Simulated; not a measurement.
# In2SbAs (R3m): settings compared, part 2 of 2

**10. Single point, LDA, 34.35 Å³/atom (volume scaled by 1.04)**

The input, input.yaml:

```yaml
crystal:
  lattice:
    - [2.2997026867, 1.3277339653, 7.4987681788]
    - [-2.2997026867, 1.3277339653, 7.4987681788]
    - [0.0, -2.6554679305, 7.4987681788]
  atoms:
    - { symbol: Sb, position: [0.624691, 0.624691, 0.624691] }
    - { symbol: In, position: [0.495133, 0.495133, 0.495133] }
    - { symbol: In, position: [0.004911, 0.004911, 0.004911] }
    - { symbol: As, position: [0.125265, 0.125265, 0.125265] }
hamiltonian:
  xc: lda
  pseudopotentials: { kind: paw }
kpoints:
  mp_grid: { grid: [7, 7, 7] }
scf:
  occupations: { method: fermi_dirac, width: 0.05 }
output:
  forces: true
  stress: true
  eigenvalues: true
```

Launch:

```console
> dft run input.yaml --threads 2 --pin off --max-ram 5632MiB --backend cpu --events-out ev --progress --plain --runs-dir out
```

It took 16 s on 2 threads of Arm Neoverse V1, shared host; peak memory 0.46 GiB.

Results (log left out):

```yaml
Free_energy: -22024.0318 eV
Pressure: -4.7 GPa
Largest_force: 0.063 eV/Å
Band_gap_on_the_k_mesh: none (metal or under the smearing width)
```

Caveat: the PAW data sets come from PBE, with cores solved anew for the run's functional, which leaves a small shift of forces and pressure.

**11. Single point, LDA, 35.01 Å³/atom (volume scaled by 1.06)**

Changes to input.yaml since step 10:

```diff
@@ -2,5 +2,5 @@
   lattice:
-    - [2.2997026867, 1.3277339653, 7.4987681788]
-    - [-2.2997026867, 1.3277339653, 7.4987681788]
-    - [0.0, -2.6554679305, 7.4987681788]
+    - [2.3143508695, 1.3361910976, 7.5465323212]
+    - [-2.3143508695, 1.3361910976, 7.5465323212]
+    - [0.0, -2.672382195, 7.5465323212]
   atoms:
@@ -21 +21,5 @@
   eigenvalues: true
+  write_density: true
+  write_potential: true
+  elf: true
+  volumetric_format: npy
```

Launch:

```console
> dft run input.yaml --threads 2 --pin off --max-ram 5632MiB --backend cpu --events-out ev --progress --plain --runs-dir out
```

Wall time 21 s (2 threads of Arm Neoverse V1, shared host); peak memory 0.47 GiB.

Results (log left out):

```yaml
Free_energy: -22023.9497 eV
Pressure: -5.2 GPa
Largest_force: 0.078 eV/Å
Band_gap_on_the_k_mesh: none (metal or under the smearing width)
```

Caveat: the PAW data sets come from PBE, with cores solved anew for the run's functional, which leaves a small shift of forces and pressure.

**12. Equation of state, LDA**

Potentials or basis: built-in PAW.

No new run: the results of the series are fitted here.

What came out:

```yaml
Equilibrium_volume: "30.43 Å³/atom (rough: see the caveat)"
Bulk_modulus_at_fixed_shape_and_positions: 52 GPa (rough)
```

Energy against volume, from the lowest point:
```
volume (Å³/atom)  energy (meV/atom)
          31.043               0.00
          31.703               6.11
          32.364              15.89
          33.024              28.90
          33.685              44.74
          34.345              63.08
          35.006              83.60
```

Caveat: the minimum lies near or beyond the end of the volumes run; the cell was scaled at fixed shape and fractional positions, which overstates the stiffness of a crystal with free parameters, most of all of layers and chains. Spin-orbit coupling is left out, which matters for the levels of Sb.

**13. Band structure, r2SCAN**

The input, input.yaml:

```yaml
crystal:
  lattice:
    - [2.2698330372, 1.3104887151, 7.4013705548]
    - [-2.2698330372, 1.3104887151, 7.4013705548]
    - [0.0, -2.6209774301, 7.4013705548]
  atoms:
    - { symbol: Sb, position: [0.624691, 0.624691, 0.624691] }
    - { symbol: In, position: [0.495133, 0.495133, 0.495133] }
    - { symbol: In, position: [0.004911, 0.004911, 0.004911] }
    - { symbol: As, position: [0.125265, 0.125265, 0.125265] }
hamiltonian:
  xc: r2scan
  pseudopotentials: { kind: paw }
kpoints:
  mp_grid: { grid: [7, 7, 7] }
  band_path:
    path:
      - [[0.0, 0.0, 0.0], [0.5, 0.0, 0.0], [0.5, 0.1875668943, -0.1875668943]]
      - [[0.8124331057, 0.5, 0.1875668943], [0.5, 0.5, 0.5], [0.0, 0.0, 0.0], [0.3437834471, 0.0, -0.3437834471]]
      - [[0.6562165529, 0.3437834471, 0.0], [0.5, 0.5, 0.0], [0.6562165529, 0.6562165529, 0.1875668943], [0.5, 0.5, 0.5]]
      - [[0.5, 0.0, 0.0], [0.8124331057, 0.3437834471, 0.3437834471]]
    npoints: 14
scf:
  occupations: { method: fermi_dirac, width: 0.05 }
  n_extra_bands: 10
output:
  forces: true
  stress: true
  eigenvalues: true
  fatbands: false
```

Launch:

```console
> dft run input.yaml --threads 2 --pin off --max-ram 5632MiB --backend cpu --events-out ev --progress --plain --runs-dir out
```

It took 59 s on 2 threads of Arm Neoverse V1, shared host; peak memory 0.88 GiB.

It converged, with:

```yaml
Free_energy: -22588.4732 eV
Pressure: -1.7 GPa
Largest_force: 0.044 eV/Å
Band_gap_on_the_k_mesh: none (metal or under the smearing width)
```

Forces on the atoms (eV/Å):
```
Sb   0.000  0.000  0.001
In   0.000  0.000  0.044
In   0.000  0.000 -0.032
As   0.000  0.000 -0.013
```

Stress tensor (GPa, compression positive):
```
-1.69  0.00  0.00
 0.00 -1.69  0.00
 0.00  0.00 -1.60
```

Levels at the corners of the path, in eV from the Fermi level:
```tsv
point	band 25	band 26	band 27	band 28	band 29	band 30	band 31	band 32
Γ	-1.31	-0.75	-0.25	-0.04	-0.04	1.06	3.48	3.48
L	-2.79	-2.67	-2.14	-1.52	1.73	2.31	3.77	3.97
B1	-3.25	-2.96	-2.02	-1.77	2.20	2.29	3.98	4.78
B	-3.25	-2.96	-2.02	-1.77	2.20	2.29	3.98	4.78
Z	-1.17	-1.17	-0.33	-0.33	0.38	1.62	4.12	4.12
Γ	-1.31	-0.75	-0.25	-0.04	-0.04	1.06	3.48	3.48
X	-3.33	-2.92	-2.08	-1.77	2.04	2.80	3.83	4.45
Q	-3.33	-2.92	-2.08	-1.77	2.04	2.80	3.83	4.45
F	-2.43	-2.36	-1.13	-1.06	0.63	1.61	1.70	4.30
P1	-2.42	-2.36	-1.71	-1.16	1.16	1.73	1.98	4.11
Z	-1.17	-1.17	-0.33	-0.33	0.38	1.62	4.12	4.12
L	-2.79	-2.67	-2.14	-1.52	1.73	2.31	3.77	3.97
P	-2.42	-2.36	-1.71	-1.16	1.16	1.73	1.98	4.11
```

Caveat: spin-orbit coupling is left out, which moves the levels of the heavy elements; the PAW data sets come from PBE, with cores solved anew for the run's functional, which leaves a small shift of forces and pressure.

**14. Summary**

```tsv
task	level	k mesh	cutoff (eV)	atoms under strain	points for each segment of the path	gap on the mesh (eV)	pressure (GPa)	largest force (eV/Å)
elastic constants	PBEsol	6 × 6 × 6	420	relaxed	-	none	-2.2	-
density of states	PBEsol	6 × 6 × 6	420	-	-	none	-2.2	0.02
band structure	LDA	7 × 7 × 7	420	-	14	none	-3.5	0.04
equation of state	LDA	7 × 7 × 7	420	-	-	-	-	-
band structure	r2SCAN	7 × 7 × 7	500	-	14	none	-1.7	0.04
```

Alike in all rows: potentials or basis built-in PAW; no spin polarisation; cell as given; smearing fermi-dirac 0.05 eV.

Every run on the cell as given and a fine mesh finds a metal. The pressure there spans -3.5 GPa (LDA) to -1.7 GPa (r2SCAN); a positive pressure means that this level wants a larger cell, a negative one a smaller.

Caveats: the PAW data sets come from PBE, with cores solved anew for the run's functional, which leaves a small shift of forces and pressure (some runs); spin-orbit coupling is left out, which moves the levels of the heavy elements (some runs); elastic constants of metals need much finer meshes, so these are rough (some runs); the density of states is complete only up to the lowest level of the last band computed (some runs); the minimum lies near or beyond the end of the volumes run (some runs); the cell was scaled at fixed shape and fractional positions, which overstates the stiffness of a crystal with free parameters, most of all of layers and chains (some runs).

Absolute energies hang on the potentials; compare differences alone.
